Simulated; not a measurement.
# Compressing Ga₂Cu

All numbers below come from DFT r2SCAN, scalar-relativistic, plane waves, PAW. (500 eV cutoff, 16×16×8 k-mesh, Gaussian smearing of 0.10 eV, no spin polarisation)

The relaxed crystal:

```xyz
3
Lattice="2.8202 0.0000 0.0000 0.0000 2.8202 0.0000 0.0000 0.0000 5.7343" Properties=species:S:1:pos:R:3 pbc="T T T"
Ga    1.4101    1.4101    1.6217
Ga    1.4101    1.4101    4.1126
Cu    0.0000    0.0000    0.0000
```

Cell and atoms are relaxed at each pressure within the symmetry of the start, at zero temperature, so transitions that lower the symmetry aren't seen. The k-mesh given is that at zero pressure and may differ at others. a, b and c are the lengths of the cell vectors above.

```tsv
P (GPa)	V (Å³/atom)	V/V0	a (Å)	b (Å)	c (Å)
-3	15.74	1.036	2.858	2.858	5.783
0	15.20	1.000	2.820	2.820	5.734
3	14.75	0.970	2.788	2.788	5.692
8	14.14	0.930	2.743	2.743	5.638
15	13.47	0.886	2.690	2.690	5.585
30	12.47	0.820	2.607	2.607	5.504
60	11.18	0.736	2.494	2.494	5.395
```

What bulk modulus and pressure derivative fit these points?

A third-order Birch–Murnaghan fit gives B0 = 94 GPa and B0' = 4.8.

Which cell vector or vectors give way most up to 60 GPa?

a and b: the changes are a -11.6 %, b -11.6 %, c -5.9 %.

Time and hardware: 7 of the runs behind this (inputs of 3 atoms) needed 1.8 to 2.4 min of wall time each (median 2.2 min), on one thread of Arm Neoverse V2 or Intel Xeon Platinum 8259CL (Skylake/Cascade Lake). Among them: r2SCAN cell relaxation, 2.2 min. The hosts were shared, so the times are rough. The program was a development build.
